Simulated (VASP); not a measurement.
Wanted: the native input for a VASP 6.6.1 run.

```yaml
Task: band structure
Functional: PBE
Potentials_or_basis: VASP PAW PBE potentials, release 64 (Te, Mg)
Cutoff: 520 eV
k_mesh: 5 × 5 × 3
Occupations: fermi-dirac, width 0.05 eV
Spin: spin-orbit coupling, no magnetisation
Further_INCAR_settings: ALGO = Normal; EDIFF = 1e-06
```

The structure of MgTe lies in POSCAR:

```
MgTe
1.0
    4.5200000000      0.0000000000      0.0000000000
   -2.2600000000      3.9144348251      0.0000000000
    0.0000000000      0.0000000000      7.3300000000
Te Mg
2 2
Direct
    0.6666666667      0.3333333333      0.8850000000
    0.3333333333      0.6666666667      0.3850000000
    0.6666666667      0.3333333333      0.5000000000
    0.3333333333      0.6666666667      0.0000000000
```

The input as run:

INCAR

```
SYSTEM = MgTe
PREC     = Accurate       ! precision mode
ENCUT    = 520            ! plane-wave cutoff, eV
EDIFF    = 1E-6           ! SCF threshold, eV
ISMEAR   = -1             ! smearing method
SIGMA    = 0.05           ! smearing width, eV
LREAL    = .False.        ! projectors in reciprocal space
LASPH    = .True.         ! aspherical terms in the spheres
NELM     = 60             ! most SCF steps
ALGO     = Normal         ! electronic algorithm
ISIF     = 2              ! what is computed and relaxed
LWAVE    = .False.        ! write WAVECAR
LCHARG   = .False.        ! write CHGCAR
LNONCOLLINEAR= .True.         ! non-collinear magnetism
MAGMOM   = 0 0 0 0 0 0 0 0 0 0 0 0 ! initial moments
LORBIT   = 11             ! projections on sites
LSORBIT  = .True.         ! spin-orbit coupling
GGA_COMPAT= .False.      
GGA      = PE             ! functional
```

KPOINTS

```
regular mesh
0
Gamma
  5 5 3
  0 0 0
```

KPOINTS_OPT

```
path GMKGALHA,LM,KH
15
line-mode
reciprocal
 0.0000000000  0.0000000000  0.0000000000  G
 0.5000000000  0.0000000000  0.0000000000  M

 0.5000000000  0.0000000000  0.0000000000  M
 0.3333333333  0.3333333333  0.0000000000  K

 0.3333333333  0.3333333333  0.0000000000  K
 0.0000000000  0.0000000000  0.0000000000  G

 0.0000000000  0.0000000000  0.0000000000  G
 0.0000000000  0.0000000000  0.5000000000  A

 0.0000000000  0.0000000000  0.5000000000  A
 0.5000000000  0.0000000000  0.5000000000  L

 0.5000000000  0.0000000000  0.5000000000  L
 0.3333333333  0.3333333333  0.5000000000  H

 0.3333333333  0.3333333333  0.5000000000  H
 0.0000000000  0.0000000000  0.5000000000  A

 0.5000000000  0.0000000000  0.5000000000  L
 0.5000000000  0.0000000000  0.0000000000  M

 0.3333333333  0.3333333333  0.0000000000  K
 0.3333333333  0.3333333333  0.5000000000  H
```

Potentials or basis: VASP PAW PBE potentials, release 64 (Te, Mg).

Command:

```sh
$ cat potpaw_PBE.64/Te/POTCAR potpaw_PBE.64/Mg/POTCAR > POTCAR
$ mpirun -np 1 vasp_ncl > vasp.out
```

Results of the run:

```yaml
Pressure: 2.5 GPa
Largest_force: 0.235 eV/Å
Valence_electrons_inside_the_program's_atomic_spheres: Te 3.52; Mg 0.34
```

It took 8.7 min on 1 thread of Intel(R) Xeon(R) Platinum 8259CL CPU @ 2.50GHz (Skylake/Cascade Lake), with other jobs on the host, peak memory 0.54 GiB.
